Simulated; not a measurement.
Li$_{3}$Sb: the gap against volume

Li$_{3}$Sb, Fm-3m, a = 6.381 Å. The structure is a COD entry; whether it is the stable form wasn't checked. The program: LDA, PAW, 420 eV, Γ-centred 8×8×8 mesh on 4 atoms, Gaussian smearing 0.02 eV; no spin polarisation. Symmetry fixes shape and atoms, so the cell is only scaled; x = ln(V/V0) with V0 = 16.237 Å³/atom. The gap is read at the mesh points alone.

```
      x gap y (eV)
-0.0619           ?
-0.0305       0.798
 0.0000       0.780
 0.0296       0.764
 0.0583       0.748
```

Q: Fit a straight line to the other rows, give the volume deformation potential of the gap and its pressure coefficient, and predict the missing gap. B0 = 37.0 GPa.

A: Means x = 0.01435, y = 0.77250; Σ(Δx)² = 0.004382, ΣΔxΔy = -0.002458; the slope is their ratio. y = 0.7805 − 0.5609 x. The slope is the deformation potential a = dE_g/d ln V = -0.56 eV, and dE_g/dP = −a/B0 = 15.2 meV/GPa. At x = -0.0619 the fit asked for gives 0.815 eV. The run gave 0.816 eV, so the fit is 0.001 eV too low, a small miss on the scale of the series. The form still works here, 35 % of the fitted range beyond its end.

Spin-orbit coupling is left out, which matters for the bands of heavy elements. Semilocal functionals give gaps under the measured ones; changes of the gap mostly carry over better.

Cost: 5 runs of about 0.42 core-minutes in all, on Intel Xeon Processor @ 2.50GHz (Skylake/Cascade Lake) (shared hosts).